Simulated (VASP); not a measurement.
# GaIr: single point with PBE

Crystal: GaIr.

```
Ga Ir
1.0
     3.00400    0.00000    0.00000
     0.00000    3.00400    0.00000
     0.00000    0.00000    3.00400
Ga Ir
1 1
Direct
  0.00000 0.00000 0.00000
  0.50000 0.50000 0.50000
```

| Item | Value |
| --- | --- |
| Program | VASP 6.6.1 |
| Task | single point |
| Functional | PBE |
| Potentials or basis | VASP PAW PBE potentials, release 64 (Ga_d, Ir) |
| Cutoff | 520 eV |
| k mesh | 6 × 6 × 6 |
| Occupations | fermi-dirac, width 0.02 eV |
| Spin | no spin polarisation |
| Dipole correction | no |
| Further INCAR settings | ALGO = Normal; EDIFF = 1e-06; NBANDS = 18 |

```yaml
Pressure: 13.8 GPa
Band_gap_on_the_k_mesh: none (metal or under the smearing width)
```

Levels at points of the mesh, in eV from the Fermi level:
| k point | band 9 | band 10 | band 11 | band 12 | band 13 | band 14 |
| --- | --- | --- | --- | --- | --- | --- |
| (0.00, 0.00, 0.00) | -1.58 | -1.58 | -1.58 | 3.76 | 3.76 | 3.76 |
| (0.50, 0.00, 0.00) | -3.80 | -3.80 | -1.54 | 0.18 | 8.64 | 11.00 |
| (0.50, 0.50, 0.00) | -3.59 | -2.78 | -2.78 | -0.27 | 2.83 | 3.50 |
| (0.50, 0.50, 0.50) | -1.72 | -0.17 | -0.17 | 3.40 | 3.40 | 3.40 |

It used 4.4 s of CPU time on 1 thread of Intel(R) Xeon(R) Platinum 8559C (Emerald Rapids), on a shared host, which was overloaded at the time.

Spin-orbit coupling is left out, which matters for the levels of Ir.
